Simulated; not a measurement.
The system is Mg3Sb2.

```
Sb Mg
1.0
     4.58200    0.00000    0.00000
    -2.29100    3.96813    0.00000
     0.00000    0.00000    7.24400
Sb Mg
2 3
Direct
  0.66667 0.33333 0.76500
  0.33333 0.66667 0.23500
  0.00000 0.00000 0.00000
  0.66667 0.33333 0.37000
  0.33333 0.66667 0.63000
```

```yaml
Program: an electronic-structure code
Task: relaxation of cell and atoms
Functional: PBE
Potentials_or_basis: SPMS NC
Cutoff: "762 eV (not typed: the program's choice for these potentials)"
k_mesh: 7 × 7 × 4
Occupations: fermi-dirac, width 0.05 eV
Spin: no spin polarisation
```

At the start: volume 26.34 Å³/atom.

Problem. How do energy, volume and symmetry change on relaxing?

Solution. It ends after 5 steps and the volume is 26.57 Å³/atom (+0.9 %); space group P-3m1 (No. 164, to 0.05 Å).

Step by step:
```tsv
step	energy change (eV)	largest force (eV/Å)	volume (Å³)
1	0.0000	0.4847	131.71
2	-0.0111	0.3713	133.53
3	-0.0377	0.0296	133.08
4	-0.0379	0.0050	132.85
5	-0.0380	0.0050	132.85
```

Final structure:
```
Sb Mg
1.0
     4.59461    0.00000    0.00000
    -2.29731    3.97905    0.00000
     0.00000    0.00000    7.26650
Sb Mg
2 3
Direct
  0.66667 0.33333 0.77463
  0.33333 0.66667 0.22537
  0.00000 0.00000 0.00000
  0.66667 0.33333 0.36788
  0.33333 0.66667 0.63212
```

Caveat: the plane-wave basis is chosen anew once the cell has moved, so the energies of steps on either side of that aren't comparable.

Cost: the PBE cell relaxation behind this (5 atoms in its input) took 39 s of wall time on 2 threads of Arm Neoverse V1, with a peak memory of 0.58 GiB. Launch command: `dft run input.yaml --threads 2 --pin off --max-ram 5632MiB --backend cpu --events-out ev --progress --plain --runs-dir out`. The host was shared, so the time is rough. The program was a development build.
